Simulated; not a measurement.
**Electric field gradients in Li4Al3Ge3ClO12**

The cell is a Materials Project structure (computed, not necessarily an observed phase).

Space group P-43n (No. 218); a = 8.7180 Å.

| site | Wyckoff | site symmetry | x | y | z |
| --- | --- | --- | --- | --- | --- |
| Li | 8e | .3. | 0.8269 | 0.8269 | 0.1731 |
| Al | 6c | -4.. | 0.0000 | 0.7500 | 0.5000 |
| Ge | 6d | -4.. | 0.0000 | 0.5000 | 0.2500 |
| Cl | 2a | 23. | 0.0000 | 0.0000 | 0.0000 |
| O | 24i | 1 | 0.4019 | 0.8621 | 0.8623 |

One atom of each set is listed.

Method: Kohn–Sham DFT, r2SCAN, plane waves and PAW, scalar-relativistic, 500 eV cutoff, Γ-centred 3×3×3 k-points, Fermi–Dirac smearing 0.02 eV.

Conventions: |V_zz| ≥ |V_yy| ≥ |V_xx|, η = (V_xx − V_yy)/V_zz, C_Q = eQV_zz/h.

Li-7: I = 3/2, Q = -40.10 mb; ²⁷Al: I = 5/2, Q = 146.6 mb; 73Ge: I = 9/2, Q = -196.0 mb; Cl-35: I = 3/2, Q = -81.12 mb; ¹⁷O: I = 5/2, Q = -25.58 mb. Nuclear quadrupole moments: year-2017 set (Pyykkö).

(1) Which values are expected at the nuclei?

## Answers

(1) 

```json
{"site": "Li", "atoms": "8", "first shell": "3 O at 2.04 Å, 1 Cl at 2.61 Å; also 3 O at 3.32 Å", "V_zz (10²¹ V/m²)": "0.031", "η": "0.00", "C_Q (MHz)": "-0.030"}
{"site": "Al", "atoms": "6", "first shell": "4 O at 1.77 Å", "V_zz (10²¹ V/m²)": "0.034", "η": "0.00", "C_Q (MHz)": "0.119"}
{"site": "Ge", "atoms": "6", "first shell": "4 O at 1.77 Å", "V_zz (10²¹ V/m²)": "0.44", "η": "0.00", "C_Q (MHz)": "-2.10"}
{"site": "Cl", "atoms": "2", "first shell": "4 Li at 2.61 Å", "V_zz (10²¹ V/m²)": "0.00", "η": "–", "C_Q (MHz)": "0"}
{"site": "O", "atoms": "24", "first shell": "1 Ge at 1.77 Å, 1 Al at 1.77 Å, 1 Li at 2.04 Å; also 1 Li at 3.32 Å", "V_zz (10²¹ V/m²)": "9.13", "η": "0.52", "C_Q (MHz)": "-5.65"}
```

An axis of threefold or higher order runs through Li, Al and Ge, so V_zz lies along it and η is zero. Cl sits on a cubic site, where every gradient vanishes. At O V_zz points along its one bond to Ge (within 6°).

The largest force is 0.4 eV/Å, so the atoms aren't at the calculated equilibrium and relaxing them would move these values.

Timing: the run behind this (46 atoms in its input) took 2.5 min of wall time on one thread of Arm Neoverse V2. The command was `dft run input.yaml --threads 1 --pin off --max-ram 2560MiB --backend cpu --events-out ev --progress --plain --runs-dir out`. The host was shared, and the program was a development build.
